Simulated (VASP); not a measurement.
# CsH (Pm-3m) in VASP: notebook

Runs on CsH. Level: PBE. Tasks: single point.

Program: VASP 6.6.1. These are calculated values, not measurements. Logs are shortened: lines on timing, memory, paths and dates and some standing lists are left out, and cuts for length are marked.

### 1 The crystal as given

The structure is cubic, space group Pm-3m (No. 221). Conventional cell: a = 3.818 Å, b = 3.818 Å, c = 3.818 Å, α = 90.00°, β = 90.00°, γ = 90.00°. Cs (site symmetry m-3m) has 8 H at 3.31 Å as nearest neighbours. H (site symmetry m-3m) has 8 Cs at 3.31 Å as nearest neighbours.

The cell comes from a database or a generator and needn't be the stable form of this composition.

### 2 Single point, PBE

Input file INCAR:

```
ADDGRID = F ; ALGO = Normal
EDIFF = 1E-6 ; ENCUT = 550
GGA = PE ; ISIF = 2
ISMEAR = 0 ; LASPH = T
LCHARG = F ; LREAL = F
LWAVE = F ; NBANDS = 12
NELM = 100 ; PREC = Accurate
SIGMA = 0.05
```

Input file KPOINTS:

```
k-points
0
Gamma
  3 3 3
```

Input file POSCAR:

```
CsH
1.0
    3.8184085400      0.0000000000      0.0000000000
    0.0000000000      3.8184085400      0.0000000000
    0.0000000000      0.0000000000      3.8184085400
Cs H
1 1
Direct
    0.0000000000      0.0000000000      0.0000000000
    0.5000000000      0.5000000000      0.5000000000
```

Potentials or basis: VASP PAW PBE potentials, release 64 (Cs_sv, H).

On the command line:

```console
$ cat potpaw_PBE.64/Cs_sv/POTCAR potpaw_PBE.64/H/POTCAR > POTCAR
$ mpirun -np 1 vasp_std > vasp.out
```

OUTCAR:

```text
EDIFF = 1E-6
   ENCUT = 550
   GGA = PE
   ISIF = 2
   ISMEAR = 0
   LASPH = T
   LREAL = F
   NELM = 100
   PREC = Accurate

 Found      4 irreducible k-points:

 Following reciprocal coordinates:
            Coordinates               Weight
  0.000000  0.000000  0.000000      1.000000
  0.333333  0.000000  0.000000      6.000000
  0.333333  0.333333  0.000000     12.000000
  0.333333  0.333333  0.333333      8.000000
   k-points           NKPTS =      4   k-points in BZ     NKDIM =      4   number of bands    NBANDS=     12
   number of dos      NEDOS =    301   number of ions     NIONS =      2
   total plane-waves  NPLWV =  27000
   dimension x,y,z NGX =    30 NGY =   30 NGZ =   30
   dimension x,y,z NGXF=    60 NGYF=   60 NGZF=   60
   ions per type =               1   1
   NGX,Y,Z   is equivalent  to a cutoff of  13.06, 13.06, 13.06 a.u.
   NGXF,Y,Z  is equivalent  to a cutoff of  26.12, 26.12, 26.12 a.u.
 SYSTEM =  unknown system
   PREC   = accura    normal or accurate (medium, high low for compatibility)
   ISTART =      0    job   : 0-new  1-cont  2-samecut
   ICHARG =      2    charge: 1-file 2-atom 10-const
   ISPIN  =      1    spin polarized calculation?
   LNONCOLLINEAR =      F non collinear calculations
   LSORBIT =      F    spin-orbit coupling
   LASPH  =      T    aspherical Exc in radial PAW
   ENCUT  =  550.0 eV  40.42 Ry    6.36 a.u.   7.30  7.30  7.30*2*pi/ulx,y,z
   NELM   =    100;   NELMIN=  2; NELMDL= -5     # of ELM steps
   EDIFF  = 0.1E-05   stopping-criterion for ELM
   LREAL  =      F    real-space projection
   EDIFFG = 0.1E-04   stopping-criterion for IOM
   NSW    =      0    number of steps for IOM
   IBRION =     -1    ionic relax: 0-MD 1-quasi-New 2-CG
   NFREE  =      0    steps in history (QN), initial steepest desc. (CG)
   ISIF   =      2    stress and relaxation
   ISYM   =      2    0-nonsym 1-usesym 2-fastsym
   POTIM  = 0.5000    time-step for ionic-motion
   TEBEG  =    0.0;   TEEND  =   0.0 temperature during run
   PSTRESS=    0.0 pullay stress
   NELECT =      10.0000    total number of electrons
   NUPDOWN=      -1.0000    fix difference up-down
   EMIN   =  10.00;   EMAX   =-10.00  energy-range for DOS
   EFERMI =   0.00;   METHOD = LEGACY
   ISMEAR =     0;   SIGMA  =   0.05  broadening in eV -4-tet -1-fermi 0-gaus
   EFERMI_NEDOS =   21; number of points for ismear=-14 and -15
   IALGO  =     38    algorithm
   IMIX   =      4    mixing-type and parameters
     AMIX     =   0.40;   BMIX     =  1.00
     AMIX_MAG =   1.60;   BMIX_MAG =  1.00
  volume/ion in A,a.u.               =      27.84       187.85
  Fermi-wavevector in a.u.,A,eV,Ry     =   0.923689  1.745519 11.608509  0.853201
  Thomas-Fermi vector in A             =   2.049353
   LORBIT       =      0    0 simple, 1 ext, 2 COOP (PROOUT), +10 PAW based schemes
   GGA     = PE    functional components
   LHFCALC =     F    Hartree Fock is set to
   AEXX    =    0.0000 exact exchange contribution
   IVDW    =     0    specifies the selected vdW correction
   LEPSILON=     F    determine dielectric tensor
   LRPA    =     F    only Hartree local field effects (RPA)
 non-spin polarized calculation
 Gauss-broadening in eV      SIGMA  =   0.05
  energy-cutoff  :      550.00
  volume of cell :       55.67
 maximum number of plane-waves:      1647
 NGX is ok and might be reduce to    30
   NGX = 15   NGY = 15   NGZ = 15

 number of electron      10.0000003 magnetization

 Free energy of the ion-electron system (eV)
  ---------------------------------------------------
  ext. energy  EPLUGINS =         0.00000000
  ---------------------------------------------------
  free energy    TOTEN  =        -4.44603745 eV

  energy without entropy =       -4.44603745  energy(sigma->0) =       -4.44603745

 E-fermi :   0.3467     XC(G=0):  -7.9430

 val. band max:        0.0617296734   @ k =   0.3333   0.3333   0.3333
 cond. band min:       4.0305128782   @ k =   0.3333   0.0000   0.0000
 fundamental gap:      3.9687832048
 Fermi energy:         0.3467340065

 k-point     1 :       0.0000    0.0000    0.0000
  band No.  band energies     occupation
      1     -21.1233      2.00000
      2      -7.2029      2.00000
      3      -7.2029      2.00000
      4      -7.2029      2.00000
      5      -1.2850      2.00000
      6       4.0549      0.00000
      7       4.0549      0.00000
      8       7.8371      0.00000
      9      10.0959      0.00000
     10      10.0959      0.00000
     11      10.0959      0.00000
     12      11.1106      0.00000

 k-point     2 :       0.3333    0.0000    0.0000
  band No.  band energies     occupation
      1     -21.0079      2.00000
      2      -8.3857      2.00000
      3      -7.0884      2.00000
      4      -7.0884      2.00000
      5      -0.0837      2.00000
      6       4.0305      0.00000
      7       4.6012      0.00000
      8       7.2718      0.00000
      9       7.2718      0.00000
     10       8.7482      0.00000
     11      10.4097      0.00000
     12      11.1518      0.00000

 k-point     3 :       0.3333    0.3333    0.0000
  band No.  band energies     occupation
      1     -20.8966      2.00000
      2      -8.2119      2.00000
      3      -8.1377      2.00000
      4      -6.9815      2.00000
      5      -0.1785      2.00000
      6       4.4157      0.00000
      7       6.6086      0.00000
      8       6.9193      0.00000
      9       7.6947      0.00000
     10       8.1372      0.00000
     11       8.3813      0.00000
     12      10.5573      0.00000

 k-point     4 :       0.3333    0.3333    0.3333
  band No.  band energies     occupation
      1     -20.7888      2.00000
      2      -8.0511      2.00000
      3      -7.9806      2.00000
      4      -7.9806      2.00000
      5       0.0617      2.00000
      6       4.4398      0.00000
      7       4.4398      0.00000
      8       6.1884      0.00000
      9       8.5650      0.00000
     10       8.5650      0.00000
     11       8.7449      0.00000
     12      14.4747      0.00000

------------------------ aborting loop because EDIFF is reached ----------------------------------------

  FORCE on cell =-STRESS in cart. coord.  units (eV):
  Direction    XX          YY          ZZ          XY          YZ          ZX
  --------------------------------------------------------------------------------------
  -------------------------------------------------------------------------------------
  Total        0.1714553      0.1714553      0.1714553      0.0000000      0.0000000     -0.0000000
  in kB        4.9341723      4.9341723      4.9341723      0.0000000      0.0000000     -0.0000000
  external PRESSURE =       4.9341723 kB  Pullay stress =       0.0000000 kB

 VOLUME and BASIS-vectors are now :
 -----------------------------------------------------------------------------
  energy-cutoff  :      550.00
  volume of cell :       55.67
      direct lattice vectors                 reciprocal lattice vectors
     3.818408540  0.000000000  0.000000000     0.261889211  0.000000000  0.000000000
     0.000000000  3.818408540  0.000000000     0.000000000  0.261889211  0.000000000
     0.000000000  0.000000000  3.818408540     0.000000000  0.000000000  0.261889211

 POSITION                                       TOTAL-FORCE (eV/Angst)
 -----------------------------------------------------------------------------------
      0.00000      0.00000      0.00000         0.000000      0.000000      0.000000
      1.90920      1.90920      1.90920         0.000000      0.000000      0.000000
 -----------------------------------------------------------------------------------
    total drift:                                0.000000     -0.000000     -0.000000

  FREE ENERGIE OF THE ION-ELECTRON SYSTEM (eV)
  ---------------------------------------------------
  free  energy   TOTEN  =        -4.4460374452 eV

  energy  without entropy=       -4.4460374452  energy(sigma->0) =       -4.44603745
```

It took 3.9 s on 1 thread of Intel Xeon Platinum 8488C (Sapphire Rapids), shared host; peak memory 0.16 GiB.

These settings aren't checked as converged: the numbers below hold their error.

Results:

```
Free energy            : -4.4460 eV
Pressure               : 0.5 GPa
Band gap on the k mesh : 3.97 eV, indirect (least direct gap 4.11 eV)
```

Caveat: the k mesh is coarse (spacing up to 0.55 Å⁻¹), so the values aren't converged; spin-orbit coupling is left out, which moves the levels of the heavy elements; an odd mesh through Γ misses points on the zone boundary, where band edges often lie.

### 3 Single point, PBE

Changes to INCAR since step 2:

```diff
@@ -1,3 +1,3 @@
 ADDGRID = F ; ALGO = Normal
-EDIFF = 1E-6 ; ENCUT = 550
+EDIFF = 1E-6 ; ENCUT = 350
 GGA = PE ; ISIF = 2
```

Input file KPOINTS:

```
k-points
0
Gamma
  4 4 4
```

POSCAR is that of step 2.

Potentials or basis: VASP PAW PBE potentials, release 64 (Cs_sv, H).

On the command line:

```console
$ cat potpaw_PBE.64/Cs_sv/POTCAR potpaw_PBE.64/H/POTCAR > POTCAR
$ mpirun -np 1 vasp_std > vasp.out
```

OUTCAR:

```text
EDIFF = 1E-6
   ENCUT = 350
   GGA = PE
   ISIF = 2
   ISMEAR = 0
   LASPH = T
   LREAL = F
   NELM = 100
   PREC = Accurate

 Found     10 irreducible k-points:

 Following reciprocal coordinates:
            Coordinates               Weight
  0.000000  0.000000  0.000000      1.000000
  0.250000  0.000000  0.000000      6.000000
  0.500000  0.000000  0.000000      3.000000
  0.250000  0.250000  0.000000     12.000000
  0.500000  0.250000  0.000000     12.000000
  0.500000  0.500000  0.000000      3.000000
   k-points           NKPTS =     10   k-points in BZ     NKDIM =     10   number of bands    NBANDS=     12
   number of dos      NEDOS =    301   number of ions     NIONS =      2
   total plane-waves  NPLWV =  13824
   dimension x,y,z NGX =    24 NGY =   24 NGZ =   24
   dimension x,y,z NGXF=    48 NGYF=   48 NGZF=   48
   ions per type =               1   1
   NGX,Y,Z   is equivalent  to a cutoff of  10.45, 10.45, 10.45 a.u.
   NGXF,Y,Z  is equivalent  to a cutoff of  20.90, 20.90, 20.90 a.u.
 SYSTEM =  unknown system
   PREC   = accura    normal or accurate (medium, high low for compatibility)
   ISTART =      0    job   : 0-new  1-cont  2-samecut
   ICHARG =      2    charge: 1-file 2-atom 10-const
   ISPIN  =      1    spin polarized calculation?
   LNONCOLLINEAR =      F non collinear calculations
   LSORBIT =      F    spin-orbit coupling
   LASPH  =      T    aspherical Exc in radial PAW
   ENCUT  =  350.0 eV  25.72 Ry    5.07 a.u.   5.82  5.82  5.82*2*pi/ulx,y,z
   NELM   =    100;   NELMIN=  2; NELMDL= -5     # of ELM steps
   EDIFF  = 0.1E-05   stopping-criterion for ELM
   LREAL  =      F    real-space projection
   EDIFFG = 0.1E-04   stopping-criterion for IOM
   NSW    =      0    number of steps for IOM
   IBRION =     -1    ionic relax: 0-MD 1-quasi-New 2-CG
   NFREE  =      0    steps in history (QN), initial steepest desc. (CG)
   ISIF   =      2    stress and relaxation
   ISYM   =      2    0-nonsym 1-usesym 2-fastsym
   POTIM  = 0.5000    time-step for ionic-motion
   TEBEG  =    0.0;   TEEND  =   0.0 temperature during run
   PSTRESS=    0.0 pullay stress
   NELECT =      10.0000    total number of electrons
   NUPDOWN=      -1.0000    fix difference up-down
   EMIN   =  10.00;   EMAX   =-10.00  energy-range for DOS
   EFERMI =   0.00;   METHOD = LEGACY
   ISMEAR =     0;   SIGMA  =   0.05  broadening in eV -4-tet -1-fermi 0-gaus
   EFERMI_NEDOS =   21; number of points for ismear=-14 and -15
[... 19 lines left out ...]
 NGX is ok and might be reduce to    24
   NGX = 11   NGY = 11   NGZ = 11

 number of electron      10.0000000 magnetization

 number of electron       9.9999991 magnetization

 Free energy of the ion-electron system (eV)
  ---------------------------------------------------
  ext. energy  EPLUGINS =         0.00000000
  ---------------------------------------------------
  free energy    TOTEN  =        -4.43932723 eV

  energy without entropy =       -4.43932723  energy(sigma->0) =       -4.43932723

 E-fermi :   0.9373     XC(G=0):  -7.9423

 val. band max:        0.7133776603   @ k =   0.5000   0.5000   0.5000
 cond. band min:       3.3423916062   @ k =   0.5000   0.0000   0.0000
 fundamental gap:      2.6290139459
 Fermi energy:         0.9372970665

 k-point     1 :       0.0000    0.0000    0.0000
  band No.  band energies     occupation
      1     -21.1294      2.00000
      2      -7.2097      2.00000
      3      -7.2097      2.00000
      4      -7.2097      2.00000
      5      -1.2695      2.00000
      6       4.0528      0.00000
      7       4.0528      0.00000
      8       7.8597      0.00000
      9      10.0933      0.00000
     10      10.0933      0.00000
     11      10.0933      0.00000
     12      11.1150      0.00000
[... 61 lines left out ...]
 k-point     6 :       0.5000    0.5000    0.0000
  band No.  band energies     occupation
      1     -20.8268      2.00000
      2      -8.4040      2.00000
      3      -8.4040      2.00000
      4      -6.9164      2.00000
      5      -0.5381      2.00000
      6       5.1243      0.00000
      7       7.0037      0.00000
      8       7.5388      0.00000
      9       7.5388      0.00000
     10       7.7080      0.00000
     11       7.7080      0.00000
     12      12.1586      0.00000

 [... further k-points ...]

------------------------ aborting loop because EDIFF is reached ----------------------------------------

  FORCE on cell =-STRESS in cart. coord.  units (eV):
  Direction    XX          YY          ZZ          XY          YZ          ZX
  --------------------------------------------------------------------------------------
  -------------------------------------------------------------------------------------
  Total        0.0697124      0.0697124      0.0697124      0.0000000      0.0000000     -0.0000000
  in kB        2.0061965      2.0061965      2.0061965      0.0000000      0.0000000     -0.0000000
  external PRESSURE =       2.0061965 kB  Pullay stress =       0.0000000 kB

 VOLUME and BASIS-vectors are now :
 -----------------------------------------------------------------------------
  energy-cutoff  :      350.00
  volume of cell :       55.67
      direct lattice vectors                 reciprocal lattice vectors
     3.818408540  0.000000000  0.000000000     0.261889211  0.000000000  0.000000000
     0.000000000  3.818408540  0.000000000     0.000000000  0.261889211  0.000000000
     0.000000000  0.000000000  3.818408540     0.000000000  0.000000000  0.261889211

 POSITION                                       TOTAL-FORCE (eV/Angst)
 -----------------------------------------------------------------------------------
      0.00000      0.00000      0.00000         0.000000      0.000000      0.000000
      1.90920      1.90920      1.90920         0.000000      0.000000      0.000000
 -----------------------------------------------------------------------------------
    total drift:                                0.000000      0.000000      0.000000

  FREE ENERGIE OF THE ION-ELECTRON SYSTEM (eV)
  ---------------------------------------------------
  free  energy   TOTEN  =        -4.4393272301 eV

  energy  without entropy=       -4.4393272301  energy(sigma->0) =       -4.43932723
```

OSZICAR:

```text
N       E                     dE             d eps       ncg     rms          rms(c)
DAV:   1     0.345208313460E+02    0.34521E+02   -0.32945E+03   240   0.516E+02
DAV:   2    -0.289884969628E+01   -0.37420E+02   -0.35951E+02   296   0.104E+02
DAV:   3    -0.517692684744E+01   -0.22781E+01   -0.22745E+01   304   0.269E+01
DAV:   4    -0.518871175703E+01   -0.11785E-01   -0.11784E-01   292   0.213E+00
DAV:   5    -0.518874133578E+01   -0.29579E-04   -0.29579E-04   296   0.112E-01    0.348E+00
DAV:   6    -0.456367346007E+01    0.62507E+00   -0.65749E-01   252   0.279E+00    0.143E+00
DAV:   7    -0.442899988452E+01    0.13467E+00   -0.64160E-01   256   0.263E+00    0.579E-01
DAV:   8    -0.444531092315E+01   -0.16311E-01   -0.61546E-02   248   0.921E-01    0.338E-01
DAV:   9    -0.443918897761E+01    0.61219E-02   -0.15450E-02   260   0.409E-01    0.412E-02
DAV:  10    -0.443931779555E+01   -0.12882E-03   -0.11594E-03   276   0.136E-01    0.189E-02
DAV:  11    -0.443932436422E+01   -0.65687E-05   -0.85911E-06   280   0.174E-02    0.862E-03
DAV:  12    -0.443932674333E+01   -0.23791E-05   -0.58436E-06   284   0.989E-03    0.552E-03
DAV:  13    -0.443932723014E+01   -0.48681E-06   -0.15167E-06   260   0.447E-03
   1 F= -.44393272E+01 E0= -.44393272E+01  d E =-.859058E-12
```

Wall time 3.1 s (1 thread of Intel Xeon Platinum 8488C (Sapphire Rapids), shared host); peak memory 0.13 GiB.

These settings aren't checked as converged: the numbers below hold their error.

What came out:

| Item | Value |
| --- | --- |
| Free energy | -4.4393 eV |
| Pressure | 0.2 GPa |
| Band gap on the k mesh | 2.63 eV, indirect (least direct gap 2.71 eV) |

Caveat: spin-orbit coupling is left out, which moves the levels of the heavy elements.

### 4 Single point, PBE

Changes to INCAR since step 3:

```diff
@@ -1,3 +1,3 @@
 ADDGRID = F ; ALGO = Normal
-EDIFF = 1E-6 ; ENCUT = 350
+EDIFF = 1E-6 ; ENCUT = 250
 GGA = PE ; ISIF = 2
```

Input file KPOINTS:

```
k-points
0
Gamma
  5 5 5
```

POSCAR is that of step 3.

On the command line:

```console
$ cat potpaw_PBE.64/Cs_sv/POTCAR potpaw_PBE.64/H/POTCAR > POTCAR
$ mpirun -np 1 vasp_std > vasp.out
```

It took 2.7 s on 1 thread of Intel Xeon Platinum 8488C (Sapphire Rapids), shared host; peak memory 0.11 GiB.

These settings aren't checked as converged: the numbers below hold their error.

Results:

* Free energy: -4.4340 eV
* Band gap on the k mesh: 3.32 eV, indirect (least direct gap 3.40 eV)

Caveat: the cutoff is under 1.25 times the usual one of these potentials, so pressure, stress and relaxed cells hold a basis-set (Pulay) error; spin-orbit coupling is left out, which moves the levels of the heavy elements; an odd mesh through Γ misses points on the zone boundary, where band edges often lie.
